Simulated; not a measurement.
**A point defect in Si**

Level of theory: DFT PBE, scalar-relativistic, plane waves, PAW. Settings: 420 eV cutoff, 2×2×2 k-mesh, shifted by half a step, Gaussian smearing of 0.01 eV, collinear spin in charge +1, -1 alone.

Host crystal, relaxed:

```yaml
crystal:
  lattice:
    - [0.00000, 2.73505, 2.73505]
    - [2.73505, 0.00000, 2.73505]
    - [2.73505, 2.73505, 0.00000]
  atoms:
    - { symbol: Si, position: [0.75000, 0.75000, 0.75000] }
    - { symbol: Si, position: [0.50000, 0.50000, 0.50000] }
```

Supercell of 32 atoms, rows in host cell vectors: -1 3 -1; 3 -1 -1; -1 -1 -1. Atoms relax at the host's cell from a start displaced at random by 0.06 Å near the defect, so other minima may exist. The cell is small, so energies carry finite-size errors of tenths of an eV. The host's Kohn–Sham gap is 0.61 eV. Atoms are taken from and returned to the elements' standard states. Charged cells are corrected for image charges with the computed static dielectric tensor (mean 13.0) and aligned with the host's potential at far atoms (alignment terms reach 0.26 eV; the program doubts the alignment in some charges, where it is up to 0.26 eV). No band-filling term is added, and the Fermi level counts from the host's valence band top.

The defect is a foreign atom on a Si site at (0.750, 0.750, 0.750) of the host cell.

| charge | E_f at the valence band top (eV) | over the neutral state (eV) | moment (μB) | largest move (Å) | atoms near the site |
| --- | --- | --- | --- | --- | --- |
| +2 | 1.40 | 0.32 | 0.00 | 0.06 | 4 Si at 2.42 Å |
| +1 | 1.00 | -0.08 | 0.50 | 0.04 | 4 Si at 2.40 Å |
| 0 | 1.08 | 0.00 | 0.00 | 0.05 | 4 Si at 2.38 Å |
| -1 | 1.58 | 0.50 | 0.50 | 0.09 | 4 Si at 2.36 Å |

Among the charges computed the stable one is +1 at the valence band top, changing to 0 at 0.08 eV, changing to -1 at 0.50 eV. In charge +2 the extra carrier would gain by moving to a band edge of the host, so it isn't bound in the gap. In charge +1, 0 the cell has partly filled bands: a level of the defect may be part filled, the carrier may sit in the host's bands, or levels may cross between the k points, so transitions that involve it are doubtful. Without the alignment that the program doubts, the level (0/-1) would lie at 0.76 eV, outside the gap, so these runs don't decide whether the defect changes charge there. Fractional moments come from partly filled bands of the small cell.

Question: Which element is it? Judge by the nearest distance in charge 0 and covalent radii.
A. O
B. Pd
C. Sr
D. Nb
E. Y

Answer: B. The nearest neighbour is Si at 2.38 Å, and the summed covalent radii with Si are 2.75 Å for Nb, 1.77 Å for O, 2.50 Å for Pd, 3.06 Å for Sr, 3.01 Å for Y, so Pd fits best. Bonds can miss such sums by a tenth of an ångström or more.

Cost: 5 runs of about 9.9 core-minutes in all, on Intel Xeon 6975P-C (Granite Rapids) (shared hosts).